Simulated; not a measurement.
# MgCr2O4, single point

MgCr2O4 is taken as an experimental structure (space group Fd-3m), 14 atoms in the cell. Source: COD entry 9006181; the sample's temperature and pressure aren't taken into account, and it need not be the stable phase.

Theory: DFT, LDA+U, PAW, plane waves, scalar-relativistic.

The input:

```yaml
crystal:
  lattice:
    - [0.0, 4.1671, 4.1671]
    - [4.1671, 0.0, 4.1671]
    - [4.1671, 4.1671, 0.0]
  atoms:
    - { symbol: Mg, position: [0.75, 0.75, 0.75] }
    - { symbol: Mg, position: [0.5, 0.5, 0.5] }
    - { symbol: Cr, position: [0.125, 0.125, 0.125], spin: 3.0 }
    - { symbol: Cr, position: [0.625, 0.125, 0.125], spin: 3.0 }
    - { symbol: Cr, position: [0.125, 0.125, 0.625], spin: 3.0 }
    - { symbol: Cr, position: [0.125, 0.625, 0.125], spin: 3.0 }
    - { symbol: O, position: [0.8856, 0.8856, 0.8856] }
    - { symbol: O, position: [0.9068, 0.3644, 0.3644] }
    - { symbol: O, position: [0.8856, 0.8856, 0.3432] }
    - { symbol: O, position: [0.3644, 0.9068, 0.3644] }
    - { symbol: O, position: [0.3432, 0.8856, 0.8856] }
    - { symbol: O, position: [0.3644, 0.3644, 0.3644] }
    - { symbol: O, position: [0.8856, 0.3432, 0.8856] }
    - { symbol: O, position: [0.3644, 0.3644, 0.9068] }
  symmetry: { detect: false, time_reversal: true }
magnetization:
  spin_polarized: true
hamiltonian:
  xc: lda
  pseudopotentials: { kind: paw }
  hubbard: { sites: [{ species: Cr, l: d, u_eff: 6.0 }] }
basis:
  ecutwfc: 420
kpoints:
  mp_grid: { grid: [3, 3, 3] }
scf:
  occupations: { method: fermi_dirac, width: 0.05 }
  lower_state_search: "off"
output:
  forces: true
  stress: true
  write_density: true
  write_potential: true
  elf: true
  volumetric_format: npy
```

Command:
```sh
dft run input.yaml --threads 4 --pin off --max-ram 9216MiB --backend cpu --events-out ev --progress --plain --runs-dir out
```

Output (shortened):

```
Mg: projections on atomic orbitals take those of the free atom [He] 2s2 2p6 3s2, of charge +0.00 (hamiltonian.pseudopotentials.projection_atoms); the dataset's partial waves leave at most 2.0e-8 of an orbital's norm unspanned inside its sphere
Cr: projections on atomic orbitals take those of the free atom [Ne] 3s2 3p6 3d5 4s1, of charge +0.00 (hamiltonian.pseudopotentials.projection_atoms); the dataset's partial waves leave at most 7.0e-7 of an orbital's norm unspanned inside its sphere
O: projections on atomic orbitals take those of the free atom [He] 2s2 2p4, of charge +0.00 (hamiltonian.pseudopotentials.projection_atoms); the dataset's partial waves leave at most 1.9e-8 of an orbital's norm unspanned inside its sphere
Pseudopotentials: kind: paw
Pseudopotential: Mg, paw, valence charge 10, recommended cutoff 420 eV (normal), Mg.paw
Pseudopotential: Cr, paw, valence charge 14, recommended cutoff 420 eV (normal), Cr.paw
Pseudopotential: O, paw, valence charge 6, recommended cutoff 420 eV (normal), O.paw
Functional definition: SPW92
Crystal: 14 atoms, lattice volume = 144.721 Å³
Basis set: ecut = 420 eV, 2741 PW (Γ)
Bands: 82, of which v1, the nominal top of the filled ones, is band 62 counted from 1 (61 counted from 0)
Symmetry: 1 space group operations
k-points: 14 of 27 (time reversal used)
Non-local potential: Mg, projectors of the file, l = 0: 3, l = 1: 2, l = 2: 1
Non-local potential: Cr, projectors of the file, l = 0: 3, l = 1: 2, l = 2: 3, l = 3: 1
Non-local potential: O, projectors of the file, l = 0: 2, l = 1: 2, l = 2: 1
PAW frozen core: Mg, regenerated for the run's functional, and the local potential with it (the file was generated under x = pbe(κ = 0.804, μ = 0.2195149727645171), c = pbe(β = 0.06672455060314922))
PAW frozen core: Cr, regenerated for the run's functional, and the local potential with it (the file was generated under x = pbe(κ = 0.804, μ = 0.2195149727645171), c = pbe(β = 0.06672455060314922))
PAW frozen core: O, regenerated for the run's functional, and the local potential with it (the file was generated under x = pbe(κ = 0.804, μ = 0.2195149727645171), c = pbe(β = 0.06672455060314922))
Initial density: superposition of atomic densities (chi_scale 0.1, normalization cell, long waves kept (reshape's long-wave potential 0.01 eV rms))
Starting moments: Σ|m| = 12 μB on 4 of 14 sites
Initial wavefunctions: pseudopotential atomic-orbital guess
Functional: x = slater, c = lda
iter 1 solved again at ethr=2.27e-3 eV; its pass at ethr=3.10e-3 eV (dr2=2.81e0 eV) is discarded
SCF iter   1: F=—  HF=-21528.242259 eV  |F-HF|=—  |Δ(HF+E_count)|=         —  Δρ=6.10e-2 (↑6.10e-2 ↓5.44e-2)  dr2=2.81e0  dr2_m=3.39e0  M=12.000 μB ∫|m|=14.525 μB  β_m=0.30  ethr=2.27e-3  ⟨swp⟩=1.1  Hψ=11736  notcnv=0
Mixer restart at iter 1: flushing history
preconditioner: auto → Resta (q_TF=auto, 2.659 Å⁻¹)  ε∞=6.1  [insulator: Δε(μ)=1.359 eV  Ē_g=11.877 eV  σ=0.050 eV  W_gap=1.00  n_scr=58 (ndim 8)  ℏωp=26.9 eV  f_vac=0.000  D(μ)=0.00/eV (n_scr^D=0)  ε∞_Penn≈6.1]
spin=Collinear: Resta preconditioning applied to the charge; magnetization (m = ρ↑ − ρ↓) channel mixes plain (no charge-response kernel on spin).
spin-set hold released at iteration 1 (the charge has settled, or the pull on large starting moments outlasts its swing): the magnetisation degrees of freedom join the quasi-Newton model from the next iteration; the mixer history was flushed
SCF iter   2: F=—  HF=-21531.135895 eV  |F-HF|=—  |Δ(HF+E_count)|=    2.89e0  Δρ=4.02e-2 (↑4.02e-2 ↓4.01e-2)  dr2=1.91e0  dr2_m=1.50e0  M=12.000 μB ∫|m|=14.252 μB  β_m=0.65  ethr=2.27e-3  ⟨swp⟩=2.0  Hψ=2856  notcnv=0
SCF iter   3: F=—  HF=-21534.752700 eV  |F-HF|=—  |Δ(HF+E_count)|=    3.62e0  Δρ=1.22e-2 (↑1.01e-2 ↓1.22e-2)  dr2=3.93e-1  dr2_m=1.31e-2  M=12.000 μB ∫|m|=13.585 μB  β_m=0.60  ethr=1.54e-3  ⟨swp⟩=3.0  Hψ=5040  notcnv=0  defer=83
SCF iter   4: F=—  HF=-21534.677949 eV  |F-HF|=—  |Δ(HF+E_count)|=   7.48e-2  Δρ=7.44e-3 (↑7.44e-3 ↓2.68e-3)  dr2=9.98e-2  dr2_m=2.33e-2  M=12.000 μB ∫|m|=13.372 μB  β_m=0.71  ethr=3.17e-4  ⟨swp⟩=2.3  Hψ=4403  notcnv=0  defer=250
SCF iter   5: F=—  HF=-21534.681475 eV  |F-HF|=—  |Δ(HF+E_count)|=   3.53e-3  Δρ=2.54e-3 (↑2.54e-3 ↓2.09e-3)  dr2=8.91e-3  dr2_m=4.81e-3  M=12.000 μB ∫|m|=13.250 μB  β_m=0.82  ethr=8.05e-5  ⟨swp⟩=2.0  Hψ=2783  notcnv=0  defer=250
SCF iter   6: F=—  HF=-21534.686609 eV  |F-HF|=—  |Δ(HF+E_count)|=   5.13e-3  Δρ=7.60e-4 (↑7.60e-4 ↓5.34e-4)  dr2=6.59e-4  dr2_m=4.44e-4  M=12.000 μB ∫|m|=13.153 μB  β_m=0.91  ethr=7.18e-6  ⟨swp⟩=2.0  Hψ=3949  notcnv=0  defer=250
SCF iter   7: F=—  HF=-21534.687660 eV  |F-HF|=—  |Δ(HF+E_count)|=   1.05e-3  Δρ=4.60e-4 (↑4.60e-4 ↓1.31e-4)  dr2=2.69e-4  dr2_m=6.76e-5  M=12.000 μB ∫|m|=13.104 μB  β_m=0.95  ethr=5.31e-7  ⟨swp⟩=2.8  Hψ=3997  notcnv=0  defer=250
SCF iter   8: F=—  HF=-21534.687660 eV  |F-HF|=—  |Δ(HF+E_count)|=   4.18e-7  Δρ=1.30e-4 (↑1.30e-4 ↓5.72e-5)  dr2=3.58e-5  dr2_m=2.51e-6  M=12.000 μB ∫|m|=13.097 μB  β_m=0.96  ethr=2.17e-7  ⟨swp⟩=2.0  Hψ=3563  notcnv=0  defer=250
SCF iter   9: F=—  HF=-21534.687706 eV  |F-HF|=—  |Δ(HF+E_count)|=   4.60e-5  Δρ=2.32e-5 (↑2.32e-5 ↓1.50e-5)  dr2=7.69e-7  dr2_m=2.48e-7  M=12.000 μB ∫|m|=13.095 μB  β_m=0.98  ethr=2.89e-8  ⟨swp⟩=2.0  Hψ=3998  notcnv=0  defer=250
SCF iter  10: F=—  HF=-21534.687707 eV  |F-HF|=—  |Δ(HF+E_count)|=   1.06e-6  Δρ=1.38e-5 (↑1.38e-5 ↓9.68e-6)  dr2=6.28e-7  dr2_m=2.01e-8  M=12.000 μB ∫|m|=13.094 μB  β_m=0.99  ethr=6.20e-10  ⟨swp⟩=2.0  Hψ=3782  notcnv=0  defer=250
SCF iter  11: F=-21534.687707 eV  HF=-21534.687707 eV  |F-HF|=4.97e-8  |Δ(HF+E_count)|=   1.17e-8  Δρ=4.43e-6 (↑4.43e-6 ↓2.81e-6)  dr2=5.61e-8  dr2_m=2.07e-9  M=12.000 μB ∫|m|=13.094 μB  ethr=8.06e-11  ⟨swp⟩=12.5  Hψ=14946  notcnv=0
SCF 1 converged in 11 iterations: F = -21534.687707 eV  dr2 = 5.61e-8
  greatest PAW one-centre occupation: 1.000 electrons in one spin orbital (limit 2), on the Mg atom at site 0 (counted from 0), in its partial waves of l = 1
SCF converged after 11 iterations
Magnetization: 12.0000 μB (68.0000 up, 56.0000 down)
Absolute magnetization: 13.0962 μB (∫|ρ↑−ρ↓|, with the PAW one-centre terms)
Spin contamination: 0.1820 ħ² per cell (⟨S²⟩ above its minimum at these occupations)
Per-site moments (μB) at R_I (Å): [(0.0037, 0.8074), (0.0037, 0.8074), (2.5391, 0.8246), (2.5390, 0.8246), (2.5390, 0.8246), (2.5390, 0.8246), (-0.0578, 0.8074), (-0.0578, 0.8074), (-0.0578, 0.8074), (-0.0578, 0.8074), (-0.0578, 0.8074), (-0.0578, 0.8074), (-0.0578, 0.8074), (-0.0578, 0.8074)]
Free energy (F): -21534.687707 eV
Harris-Foulkes:  -21534.687707 eV  (|F-HF|=4.97e-8)
Internal energy: -21534.687707 eV  (E = F + TS)
E sigma→0 (E₀):  -21534.687707 eV
Fermi energy:    10.633971 eV
--- Per-component energies (eV) ---
  E_band       = -1641.262101
  E_kinetic    = 2913.453826
  E_local      = -12266.046804  (includes V_loc(G=0)·N_el)
  E_nonlocal   = 929.224908
  E_hartree    = 4820.404003
  E_xc         = -1189.913950
  E_vxc        = -1529.422986  (∫ρ·V_xc dr)
  E_hubbard    = 12.103604  (on-site DFT+U / exact-exchange correction)
  E_vhub       = -27.435872  (the Hubbard potential's part of the band-sum identity)
  E_paw        = -6282.037914  (= ΣΔE_a)
  E_vpaw       = -1301.869850  (= ΣTr[D̂ρ^β])
  E_aug_tail   = 0.021684  (compensation charges beyond the density's cutoff)
  E_ewald      = -10474.433893
  E_core_change = 2.536830  (= ΣΔE_core)
  E_smearing   = -0.000000  (= −TS)
  E_closure    = -0.000000  (closes the sum)
  Σ components = -21534.687707   (vs F -21534.687707, Δ=0.00e0)
--- Forces (eV/Å), atoms counted from 1 ---
  atom   1  Mg     0.00001903     0.00002518     0.00009705
  atom   2  Mg    -0.00001510    -0.00003514    -0.00008053
  atom   3  Cr    -0.00000679    -0.00000091    -0.00001207
  atom   4  Cr    -0.00000962     0.00001212     0.00000101
  atom   5  Cr     0.00000087     0.00000674    -0.00000951
  atom   6  Cr     0.00001223    -0.00000971     0.00000699
  atom   7  O      0.19439806     0.19440053     0.19440477
  atom   8  O     -0.19439067     0.19438188     0.19437748
  atom   9  O     -0.19439139    -0.19438889     0.19440445
  atom  10  O      0.19438333    -0.19439210     0.19437654
  atom  11  O      0.19438887    -0.19438003    -0.19437583
  atom  12  O     -0.19440054    -0.19440295    -0.19440734
  atom  13  O     -0.19438302     0.19439184    -0.19437635
  atom  14  O      0.19439447     0.19439208    -0.19440768
  max |Σ_I F_I| component: 1.03e-6 eV/Å
--- Stress (GPa, compression-positive) ---
       -2.906294      -0.000200      -0.000074
       -0.000200      -2.906294      -0.000041
       -0.000074      -0.000041      -2.906294
  P = ⅓ Tr σ = -2.9063 GPa (-29.063 kbar)
--- Band table (eV; the first three rows and the last of 28) ---
k-point 0 ↑: bands = ["-62.9199", "-62.9177", "-62.4798", "-62.4576", "-62.4574", "-62.4573", "-34.3106", "-34.1838", "-34.1838", "-34.1838", "-34.1242", "-34.1242", "-34.0669", "-34.0668", "-34.0668", "-34.0597", "-34.0596", "-34.0596", "-30.3621", "-30.3621", "-30.3621", "-30.3596", "-30.3596", "-30.3596", "-8.9699", "-7.5253", "-7.4429", "-7.4429", "-7.4428", "-7.3157", "-7.3156", "-7.3156", "1.2331", "2.3376", "2.3376", "2.3376", "4.0392", "4.0392", "4.3638", "4.8222", "4.8222", "5.1594", "5.1594", "5.1595", "5.5150", "5.5150", "5.5150", "6.6625", "6.6625", "6.8005", [...]
k-point 1 ↑: bands = ["-62.9191", "-62.9182", "-62.4750", "-62.4563", "-62.4557", "-62.4555", "-34.2828", "-34.1770", "-34.1701", "-34.1701", "-34.1173", "-34.1172", "-34.1068", "-34.0847", "-34.0847", "-34.0643", "-34.0643", "-34.0596", "-30.3621", "-30.3621", "-30.3621", "-30.3597", "-30.3595", "-30.3595", "-8.6922", "-7.8396", "-7.4555", "-7.4544", "-7.4544", "-7.3779", "-7.3022", "-7.3021", "1.7904", "2.8352", "2.8353", "2.8928", "3.7553", "3.9071", "3.9071", "4.2359", "4.2359", "5.2737", "5.3202", "5.3203", "5.3985", "5.5627", "5.5628", "6.1048", "6.1048", "6.1409", [...]
k-point 2 ↑: bands = ["-62.9191", "-62.9182", "-62.4751", "-62.4562", "-62.4557", "-62.4555", "-34.2828", "-34.1769", "-34.1701", "-34.1701", "-34.1172", "-34.1172", "-34.1068", "-34.0847", "-34.0846", "-34.0644", "-34.0643", "-34.0597", "-30.3621", "-30.3621", "-30.3621", "-30.3597", "-30.3595", "-30.3595", "-8.6922", "-7.8396", "-7.4554", "-7.4545", "-7.4544", "-7.3778", "-7.3022", "-7.3021", "1.7904", "2.8352", "2.8353", "2.8928", "3.7553", "3.9071", "3.9071", "4.2359", "4.2359", "5.2737", "5.3202", "5.3202", "5.3985", "5.5627", "5.5628", "6.1048", "6.1048", "6.1409", [...]
k-point 13 ↓: bands = ["-62.9122", "-62.9111", "-59.4233", "-59.4184", "-59.4088", "-59.4062", "-31.3387", "-31.2836", "-31.2170", "-31.2121", "-31.1750", "-31.1584", "-31.1478", "-31.1283", "-31.1213", "-31.1212", "-31.1147", "-31.0963", "-30.3574", "-30.3569", "-30.3562", "-30.3554", "-30.3544", "-30.3543", "-8.2693", "-7.9835", "-7.6648", "-7.4213", "-7.4058", "-7.2604", "-7.2501", "-7.2375", "4.6001", "4.6306", "4.9842", "5.0317", "5.1243", "5.1713", "5.2766", "5.5256", "5.6866", "5.7956", "5.9655", "6.3861", "6.3953", "6.4678", "6.5557", "6.6942", "6.6989", "6.7314", [...]
```

Among 16 converged runs of this cell from various starts and settings, this end is the lowest found. Sign patterns typed on Cr3 Cr4 Cr5 Cr6: ++++, +---, +-++, +++-, 000+; other orders that fit weren't typed.

A static U favours moments and orbital order; the result depends on U and need not be the measured state.

The run took 21 s on 4 threads of Arm Neoverse V1 (shared host), peak memory 0.73 GiB.
